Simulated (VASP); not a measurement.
MgS3 under changes of volume

One of the cells (19.096 Å³/atom); the others are scaled copies at fixed shape and fractional positions:

```
S Mg
1.0
     4.25865    0.00000    0.00000
     0.00000    4.86244    0.00000
     0.00000    0.00000    3.68870
S Mg
3 1
Direct
  0.50000 0.50000 0.65472
  0.00000 0.00000 0.34525
  0.50000 0.00000 0.55686
  0.00000 0.50000 0.10984
```

The cell comes from a database or a generator and needn't be the stable form of this composition.

```yaml
Program: VASP 6.6.1
Functional: PBEsol
Potentials_or_basis: VASP PAW PBE potentials, release 64 (S, Mg)
Cutoff: 520 eV
k_mesh: 6 × 6 × 7
Occupations: fermi-dirac, width 0.05 eV
Spin: no spin polarisation
```

| volume (Å³/atom) | energy over the lowest point (meV/atom) | pressure (GPa) | largest force (eV/Å) |
| --- | --- | --- | --- |
| 17.598 | 5.64 | 2.9 | 0.185 |
| 17.973 | 0.85 | 1.1 | 0.127 |
| 18.347 | 0.00 | -0.5 | 0.073 |
| 19.096 | ? | ? | ? |
| 19.470 | 17.33 | -4.4 | 0.092 |
| 19.845 | 28.67 | -5.4 | 0.114 |

Q: What does the run at 19.096 Å³/atom give?

A: Energy over the lowest point 8.57 meV/atom; pressure -3.2 GPa; largest force 0.068 eV/Å.

Worked out: A Birch-Murnaghan fit of order 3 (a polynomial in V^(-2/3)) to the other rows has its minimum at 18.24 Å³/atom with B0 = V·E''(V) = 76 GPa and B' = 4.2 at fixed shape and positions, which overstates the stiffness. It gives 8.59 meV/atom at 19.096 Å³/atom, against the run's 8.57, and -dE/dV = -3.2 GPa, against -3.2.

Energies are extrapolated to zero smearing.

Caveats: the PAW data sets were made with another functional, which shifts forces and pressure a little.

Cost: 5 timed runs behind this (PBEsol equation of state; inputs of 4 atoms) needed 22 to 27 s of wall time each (median 22 s), on one MPI rank of Intel Xeon 6975P-C (Granite Rapids). Launch command: `mpirun -np 1 vasp_std > vasp.out`. The hosts were shared with other jobs, which can slow a run.
